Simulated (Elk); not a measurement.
**Deep levels in LiO**

```yaml
crystal:
  lattice:
    - [2.67161, 0.00000, 0.00000]
    - [0.00000, 2.67161, 0.00000]
    - [0.00000, 0.00000, 2.13188]
  atoms:
    - { symbol: Li, position: [0.00000, 0.00000, 0.00000] }
    - { symbol: O, position: [0.50000, 0.50000, 0.50000] }
```

Atom numbers follow the list: Li1, O2.

The cell is the one relaxed in the Materials Project (mp-1097030), not relaxed further here; entries there can be hypothetical.

Computed with DFT, PBE, all-electron APW+lo, Dirac cores, scalar-relativistic bands in Elk 11.2.3 with local patches.

Numerical set-up: a Γ-centred 12×12×15 k mesh, Fermi–Dirac smearing of 0.0272 eV, R·Kmax = 8 on the mean sphere radius, lmax = 10, no spin polarisation; no run of a second program bears this one out, and levels, gaps and moments can depend on Elk's basis and start.

Levels are Kohn–Sham eigenvalues in eV below the Fermi level. Cores are solved by the Dirac equation on point nuclei, without Breit or QED terms; the bands are scalar-relativistic. These are initial-state values: measured binding energies are usually larger (except deep s levels of the heaviest atoms), while splittings and shifts carry over better.

Q: List the core levels of O2.

A: 1s 505.35.

Shifts from these values (positive: deeper below the Fermi level) under changes of the run:

```
               change  O2 1s (eV)
       functional LDA       -3.90
    functional revPBE           ?
volume scaled by 1.03           ?
```

Q: What belongs in the row "volume scaled by 1.03", column "O2 1s (eV)"?

A: -0.01.

Q: Give the missing entry: row "functional revPBE", column "O2 1s (eV)".

A: +0.32.

Timing: 4 timed runs behind this (inputs of 2 atoms) needed 64 to 85 s of wall time each, on one thread of Arm Neoverse N1 (where recorded). Some hosts were shared, so the times are rough.
